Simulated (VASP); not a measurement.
LiMoO2: equation of state with PBE

LiMoO2:

```
CELL_PARAMETERS angstrom
1.38464 0.79942 5.34983
-1.38464 0.79942 5.34983
0.00000 -1.59884 5.34983
ATOMIC_POSITIONS crystal
Mo 0.00000 0.00000 0.00000
O 0.75361 0.75361 0.75361
O 0.24639 0.24639 0.24639
Li 0.50000 0.50000 0.50000
```

The cell comes from a database or a generator and needn't be the stable form of this composition.

| Item | Value |
| --- | --- |
| Program | VASP 6.6.1 |
| Task | equation of state |
| Functional | PBE |
| Potentials or basis | VASP PAW PBE potentials, release 64 (Mo_sv, O, Li_sv) |
| Cutoff | 520 eV |
| k mesh | 11 × 11 × 11 |
| Occupations | fermi-dirac, width 0.05 eV |
| Spin | no spin polarisation |

```
Equilibrium volume                        : 9.08 Å³/atom
Bulk modulus at fixed shape and positions : 229 GPa
Pressure derivative of the bulk modulus   : 4.4
```

Energy against volume, from the lowest point:
```
volume (Å³/atom)  energy (meV/atom)
           8.350              48.55
           8.527              26.71
           8.705              11.79
           8.883               3.10
           9.060               0.00
           9.238               1.91
           9.416               8.35
```

All runs of the series together: 39 min on 1 thread of Intel(R) Xeon(R) Platinum 8488C (Sapphire Rapids) (shared host).

Caveat: the cutoff is under 1.25 times the usual one of these potentials, so pressure, stress and relaxed cells hold a basis-set (Pulay) error; the cell was scaled at fixed shape and fractional positions, which overstates the stiffness of a crystal with free parameters, most of all of layers and chains.
